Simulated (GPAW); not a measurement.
Here is a GPAW 26.7.0 calculation.

The input run.py:

```python
from ase import Atoms
from ase.dft.bandgap import bandgap
from ase.io import write
from ase.units import GPa
from gpaw import GPAW, PW

atoms = Atoms(['O', 'Li'],
              cell=[[2.538121, 0.0, 0.0],
                    [0.0, 2.538121, 0.0],
                    [0.0, 0.0, 2.538121]],
              scaled_positions=[[0.0, 0.0, 0.0],
                                [0.5, 0.5, 0.5]],
              pbc=True)

calc = GPAW(mode=PW(800),
            xc='PBE',
            kpts={'size': (10, 10, 10), 'gamma': True},
            occupations={'name': 'methfessel-paxton', 'order': 0, 'width': 0.05},
            nbands=11,
            convergence={'density': 1e-05, 'energy': 1e-05},
            maxiter=150,
            txt='gpaw.txt')
atoms.calc = calc
energy = atoms.get_potential_energy()
forces = atoms.get_forces()
stress = atoms.get_stress()
calc.write('gs.gpw')
write('result.traj', atoms)
print(f'Energy: {energy:.6f} eV')
print('Forces (eV/A):')
print(forces.round(4))
print('Stress (GPa):', (stress / GPa).round(3))
print('Fermi level:', round(calc.get_fermi_level(), 4), 'eV')
print(f'Gap: {bandgap(calc)[0]:.4f} eV, direct: {bandgap(calc, direct=True)[0]:.4f} eV')
```

Potentials or basis: GPAW PAW data sets (gpaw-data 1.2.1), pw.

Run with:

```sh
$ OMP_NUM_THREADS=1 python run.py
```

Task: Estimate the band gap on the k mesh.

Result: None (metal or under the smearing width).

Task: Estimate the pressure.

Result: -3.3 GPa.

Caveat: an odd number of electrons without spin polarisation forces a metal; a magnetic or distorted state may lie lower.

The PBE single point behind this (2 atoms in its input) took 11 s on one thread of Arm Neoverse V1. The host was shared with other jobs.
